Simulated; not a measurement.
# SnSe (Fm-3m): further runs, part 2 of 2

Earlier steps stand in the parts before.

## 4. Phonons, PBE

The input, input.yaml:

```yaml
crystal:
  lattice:
    - [0.0, 3.01, 3.01]
    - [3.01, 0.0, 3.01]
    - [3.01, 3.01, 0.0]
  atoms:
    - { symbol: Sn, position: [0.0, 0.0, 0.0] }
    - { symbol: Se, position: [0.5, 0.5, 0.5] }
kpoints:
  mp_grid: { grid: [6, 6, 6] }
scf:
  occupations: { method: fermi_dirac, width: 0.05 }
hamiltonian:
  xc: pbe
  pseudopotentials: { kind: all_electron, lapw: { basis_error: 0.001 } }
output: {}
phonons:
  method: fd
  supercell: [1, 1, 1]
```

Potentials or basis: all-electron LAPW, scalar-relativistic.

The run is started by

```bash
$ dft run input.yaml --threads 1 --pin off --max-ram 3072MiB --backend cpu --events-out ev --progress --plain --runs-dir out
```

Log:

```text
Warning: RAYON_NUM_THREADS=1 ignored (pool sized by the plan → 1); use --threads N
LAPW: plane waves up to 7.362 Å⁻¹, error target 1.0e-3 eV per atom; small_component_spin mean_spin; Se in spheres of 1.393 Å, 24 of its electrons in bands, Dirac shells []; Sn in spheres of 1.526 Å, 22 of its electrons in bands, Dirac shells [] (how accurate: hamiltonian.pseudopotentials.lapw.basis_error, Limitations)
Engine: dft, x86_64-unknown-linux-gnu
Pseudopotentials: kind: all_electron
Pseudopotential: Sn, LAPW, valence charge 22, lapw/all_electron/scalar/gaussian/Sn, Koelling and Harmon's equation, gaussian nucleus
Pseudopotential: Se, LAPW, valence charge 24, lapw/all_electron/scalar/gaussian/Se, Koelling and Harmon's equation, gaussian nucleus
Functional definition: PBE
[... 74 lines left out ...]
  k-point 2: bands = ["-197.2275", "-136.6941", "-136.6941", "-136.6941", "-118.8093", "-74.5956", "-74.5955", "-74.5955", "-36.9064", "-36.9064", "-36.9049", "-36.9048", "-36.9048", "-10.8218", "-10.8218", "-10.8155", "-10.8074", "-10.8074", "-2.4395", "3.4026", "8.7515", "8.7515", "10.2305", "12.2226", "12.6157", "12.6157", "17.5573", "18.9315"]
  k-point 15: bands = ["-197.2275", "-136.6941", "-136.6941", "-136.6941", "-118.8093", "-74.5956", "-74.5956", "-74.5955", "-36.9064", "-36.9063", "-36.9049", "-36.9048", "-36.9047", "-10.8374", "-10.8180", "-10.8123", "-10.8061", "-10.7999", "-1.8589", "4.0605", "5.6860", "6.5681", "9.0335", "13.4311", "14.8072", "16.1748", "16.9079", "19.6367"]
--- Phonons: 2 displaced members + reference (amplitude 0.01 Å, Σ member SCF iterations 10) ---
  symmetry images taken by strict's conditions (phonons.symmetry_images: auto; settled by no image being taken that strict refuses)
  ASR residual: 1.383e-3 → 0.000e0 eV/Å²; symmetrization residual: 9.500e-5 eV/Å²
  largest component of a force at the reference: 1.9e-31 eV/Å
  ASR residual per site (eV/Å²): 1.97e-4 1.38e-3
  Γ frequencies (cm⁻¹): 0.00 0.00 0.00 17.90 17.90 17.90
  density of states and harmonic sums: on the 18×18×18 q-mesh, interpolated from the force constants of a 1×1×1 supercell (no non-analytic term)
  largest difference from the sums on the solved wave vectors: F 1.16e0 eV, S 1.42e-3 and C_V 2.58e-4 eV/K
  zero-point energy: 0.004567 eV/cell   skipped modes (ω ≤ 0): 3   left out of the sums: 8.57e-5 of the cell's modes: C_V's classical limit lies that fraction below 3 k_B per atom; for a crystal, a wire or a layer, F and S can be off by more, and a phonons.interpolated_qmesh denser along its periods is the remedy for the sampling
```

phdos.tsv:

```text
# omega_inv_cm	omega_thz	g_bin_mean(omega)[modes/inv_cm]
# format = dft-phdos/2
# interpolated_qmesh = 18 18 18
# force_constants_supercell = 1 1 1
# published_state_doubts = phonon_step_not_borne_out
# lo_to_splitting: not included (the non-analytic LO-TO correction is not applied to the interpolated dynamical matrix; polar crystals: no LO-TO splitting at GAMMA, and LO and other optical branches, acoustic branches and sound speeds, and with them the density of states and the thermodynamics, can be off between the wave vectors that the force constants were sampled on, most near GAMMA; a larger extent of the force constants narrows that region and is not shown to mend the acoustic slopes)
# g_bin_mean(omega): the modes in a bin one row spacing wide, centred on omega, divided by that spacing. A flat band (one whose frequency is the same at every q-point) is counted whole in the row whose bin holds it (on the edge of two bins, in the lower row). The modes of the run's own cell are the sum of g_bin_mean times the row spacing in inv_cm (a plain sum, not the trapezoid rule); for a one-atom cell on a GAMMA-only q-mesh every row is zero, so that sum is 0, not 3
0.000000	0.000000	8.031876e-8
0.035805	0.001073	2.088288e-6
0.071610	0.002147	7.871238e-6
0.107415	0.003220	1.750949e-5
0.143220	0.004294	3.100304e-5
0.179025	0.005367	4.835189e-5
[... 493 lines left out ...]
17.866659	0.535629	2.320807e-2
17.902464	0.536702	8.926182e-4
```

Run time: 20 s. Hardware: 1 thread of Intel Xeon Platinum 8488C (Sapphire Rapids), shared host; peak memory 0.34 GiB.

What came out:

| Property | Result |
| --- | --- |
| Free energy | -234215.9877 eV |
| Band gap on the k mesh | 0.58 eV, direct |
| Highest phonon frequency at Γ, LO-TO splitting left out | 18 cm⁻¹ |

Levels at points of the mesh, in eV from the valence-band top:
| k point | band 21 | band 22 | band 23 | band 24 | band 25 | band 26 |
| --- | --- | --- | --- | --- | --- | --- |
| (0.00, 0.00, 0.00) | -2.19 | -2.19 | -2.19 | 4.32 | 4.32 | 4.32 |
| (0.00, 0.00, -0.50) | -1.95 | -1.95 | 0.00 | 0.58 | 1.26 | 1.26 |
| (0.00, -0.50, -0.50) | -5.47 | -3.64 | -3.64 | 3.03 | 5.35 | 5.35 |

Phonon frequencies in cm⁻¹ (negative: imaginary):
```csv
q point,frequencies
"(0.000, 0.000, 0.000)",0 0 0 18 18 18
```

Caveat: spin-orbit coupling is left out, which moves the levels of the heavy elements.

## 5. Single point, r2SCAN, 25.63 Å³/atom (volume scaled by 0.94)

The input, input.yaml:

```yaml
crystal:
  lattice:
    - [0.0, 2.9485541872, 2.9485541872]
    - [2.9485541872, 0.0, 2.9485541872]
    - [2.9485541872, 2.9485541872, 0.0]
  atoms:
    - { symbol: Sn, position: [0.0, 0.0, 0.0] }
    - { symbol: Se, position: [0.5, 0.5, 0.5] }
kpoints:
  mp_grid: { grid: [8, 8, 8] }
scf:
  occupations: { method: fermi_dirac, width: 0.05 }
hamiltonian:
  xc: r2scan
  pseudopotentials: { kind: all_electron, lapw: { basis_error: 0.001 } }
output:
  forces: true
  stress: true
  eigenvalues: true
```

The run is started by

```bash
$ dft run input.yaml --threads 1 --pin off --max-ram 3072MiB --backend cpu --events-out ev --progress --plain --runs-dir out
```

It took 12 s on 1 thread of Arm Neoverse V1, shared host; peak memory 0.34 GiB.

It converged, with:

```yaml
Free_energy: -234250.7349 eV
Pressure: 3.6 GPa
Band_gap_on_the_k_mesh: 0.72 eV, indirect (least direct gap 0.76 eV)
```

Caveat: spin-orbit coupling is left out, which moves the levels of the heavy elements.

## 6. Single point, r2SCAN, 26.18 Å³/atom (volume scaled by 0.96)

input.yaml: that of step 5 with these lines changed.

```diff
@@ -2,5 +2,5 @@
   lattice:
-    - [0.0, 2.9485541872, 2.9485541872]
-    - [2.9485541872, 0.0, 2.9485541872]
-    - [2.9485541872, 2.9485541872, 0.0]
+    - [0.0, 2.9693193375, 2.9693193375]
+    - [2.9693193375, 0.0, 2.9693193375]
+    - [2.9693193375, 2.9693193375, 0.0]
   atoms:
```

Potentials or basis: all-electron LAPW, scalar-relativistic.

The run is started by

```bash
$ dft run input.yaml --threads 1 --pin off --max-ram 3072MiB --backend cpu --events-out ev --progress --plain --runs-dir out
```

Wall time 11 s (1 thread of Arm Neoverse V1, shared host); peak memory 0.34 GiB.

Results (log left out):

```yaml
Free_energy: -234250.7547 eV
Pressure: 2.2 GPa
Band_gap_on_the_k_mesh: 0.65 eV, direct
```

Caveat: spin-orbit coupling is left out, which moves the levels of the heavy elements.

## 7. Single point, r2SCAN, 26.73 Å³/atom (volume scaled by 0.98)

input.yaml: that of step 6 with these lines changed.

```diff
@@ -2,5 +2,5 @@
   lattice:
-    - [0.0, 2.9693193375, 2.9693193375]
-    - [2.9693193375, 0.0, 2.9693193375]
-    - [2.9693193375, 2.9693193375, 0.0]
+    - [0.0, 2.989798049, 2.989798049]
+    - [2.989798049, 0.0, 2.989798049]
+    - [2.989798049, 2.989798049, 0.0]
   atoms:
```

The run is started by

```bash
$ dft run input.yaml --threads 1 --pin off --max-ram 3072MiB --backend cpu --events-out ev --progress --plain --runs-dir out
```

It took 12 s on 1 thread of Arm Neoverse V1, shared host; peak memory 0.34 GiB.

The run converged. Its results:

| Quantity | Value |
| --- | --- |
| Free energy | -234250.7655 eV |
| Pressure | 1.0 GPa |
| Band gap on the k mesh | 0.55 eV, direct |

Caveat: spin-orbit coupling is left out, which moves the levels of the heavy elements.

## 8. Single point, r2SCAN, 27.27 Å³/atom

input.yaml: that of step 7 with these lines changed.

```diff
@@ -2,5 +2,5 @@
   lattice:
-    - [0.0, 2.989798049, 2.989798049]
-    - [2.989798049, 0.0, 2.989798049]
-    - [2.989798049, 2.989798049, 0.0]
+    - [0.0, 3.01, 3.01]
+    - [3.01, 0.0, 3.01]
+    - [3.01, 3.01, 0.0]
   atoms:
```

The run is started by

```bash
$ dft run input.yaml --threads 1 --pin off --max-ram 3072MiB --backend cpu --events-out ev --progress --plain --runs-dir out
```

Wall time 12 s (1 thread of Arm Neoverse V1, shared host); peak memory 0.34 GiB.

The run converged. Its results:

```
Free energy            : -234250.7684 eV
Pressure               : -0.1 GPa
Band gap on the k mesh : 0.46 eV, direct
```

Caveat: spin-orbit coupling is left out, which moves the levels of the heavy elements.

## 9. Single point, r2SCAN, 27.82 Å³/atom (volume scaled by 1.02)

input.yaml: that of step 8 with these lines changed.

```diff
@@ -2,5 +2,5 @@
   lattice:
-    - [0.0, 3.01, 3.01]
-    - [3.01, 0.0, 3.01]
-    - [3.01, 3.01, 0.0]
+    - [0.0, 3.0299343558, 3.0299343558]
+    - [3.0299343558, 0.0, 3.0299343558]
+    - [3.0299343558, 3.0299343558, 0.0]
   atoms:
```

Potentials or basis: all-electron LAPW, scalar-relativistic.

The run is started by

```bash
$ dft run input.yaml --threads 1 --pin off --max-ram 3072MiB --backend cpu --events-out ev --progress --plain --runs-dir out
```

It took 11 s on 1 thread of Arm Neoverse V1, shared host; peak memory 0.34 GiB.

It converged, with:

```
Free energy            : -234250.7641 eV
Pressure               : -1.1 GPa
Band gap on the k mesh : 0.37 eV, direct
```

Caveat: spin-orbit coupling is left out, which moves the levels of the heavy elements.

## 10. Single point, r2SCAN, 28.36 Å³/atom (volume scaled by 1.04)

input.yaml: that of step 9 with these lines changed.

```diff
@@ -2,5 +2,5 @@
   lattice:
-    - [0.0, 3.0299343558, 3.0299343558]
-    - [3.0299343558, 0.0, 3.0299343558]
-    - [3.0299343558, 3.0299343558, 0.0]
+    - [0.0, 3.0496098055, 3.0496098055]
+    - [3.0496098055, 0.0, 3.0496098055]
+    - [3.0496098055, 3.0496098055, 0.0]
   atoms:
```

The run is started by

```bash
$ dft run input.yaml --threads 1 --pin off --max-ram 3072MiB --backend cpu --events-out ev --progress --plain --runs-dir out
```

It took 12 s on 1 thread of Arm Neoverse V1, shared host; peak memory 0.34 GiB.

Results (log left out):

| Item | Value |
| --- | --- |
| Free energy | -234250.7534 eV |
| Pressure | -2.0 GPa |
| Band gap on the k mesh | 0.28 eV, direct |

Caveat: spin-orbit coupling is left out, which moves the levels of the heavy elements.

## 11. Single point, r2SCAN, 28.91 Å³/atom (volume scaled by 1.06)

input.yaml: that of step 10 with these lines changed.

```diff
@@ -2,5 +2,5 @@
   lattice:
-    - [0.0, 3.0496098055, 3.0496098055]
-    - [3.0496098055, 0.0, 3.0496098055]
-    - [3.0496098055, 3.0496098055, 0.0]
+    - [0.0, 3.0690345955, 3.0690345955]
+    - [3.0690345955, 0.0, 3.0690345955]
+    - [3.0690345955, 3.0690345955, 0.0]
   atoms:
```

The run is started by

```bash
$ dft run input.yaml --threads 1 --pin off --max-ram 3072MiB --backend cpu --events-out ev --progress --plain --runs-dir out
```

Wall time 12 s (1 thread of Arm Neoverse V1, shared host); peak memory 0.34 GiB.

Results (log left out):

```yaml
Free_energy: -234250.7368 eV
Pressure: -2.8 GPa
Band_gap_on_the_k_mesh: 0.20 eV, direct
```

Caveat: spin-orbit coupling is left out, which moves the levels of the heavy elements.

## 12. Equation of state, r2SCAN

Potentials or basis: all-electron LAPW, scalar-relativistic.

No new run: the results of the series are fitted here.

Results:

```
Equilibrium volume                      : 27.21 Å³/atom
Bulk modulus                            : 53 GPa
Pressure derivative of the bulk modulus : 4.4
```

Energy against volume, from the lowest point:
```csv
volume (Å³/atom),energy (meV/atom)
25.635,16.76
26.180,6.88
26.725,1.44
27.271,0.00
27.816,2.16
28.362,7.53
28.907,15.79
```

## 13. The runs side by side

| task | level | potentials or basis | k mesh | cutoff (eV) | smearing | basis error allowed | gap on the mesh (eV) |
| --- | --- | --- | --- | --- | --- | --- | --- |
| Born charges | PBEsol | all-electron PAW datasets made for the crystal | 8 × 8 × 8 | 270 | fixed | - | 0.65 |
| band structure | PBEsol | all-electron LAPW, scalar-relativistic | 8 × 8 × 8 | 190 | fermi-dirac 0.05 eV | 0.001 eV/atom | - |
| phonons | PBE | all-electron LAPW, scalar-relativistic | 6 × 6 × 6 | 207 | fermi-dirac 0.05 eV | 0.001 eV/atom | 0.58 |
| equation of state | r2SCAN | all-electron LAPW, scalar-relativistic | 8 × 8 × 8 | - | fermi-dirac 0.05 eV | 0.001 eV/atom | - |

Alike in all rows: no spin polarisation; cell as given.

Caveats: spin-orbit coupling is left out, which moves the levels of the heavy elements (some runs); the program warned that the printed levels may be off, so bands, gaps and densities of states are rough (some runs).

Compare energies only between runs with the same functional and basis.
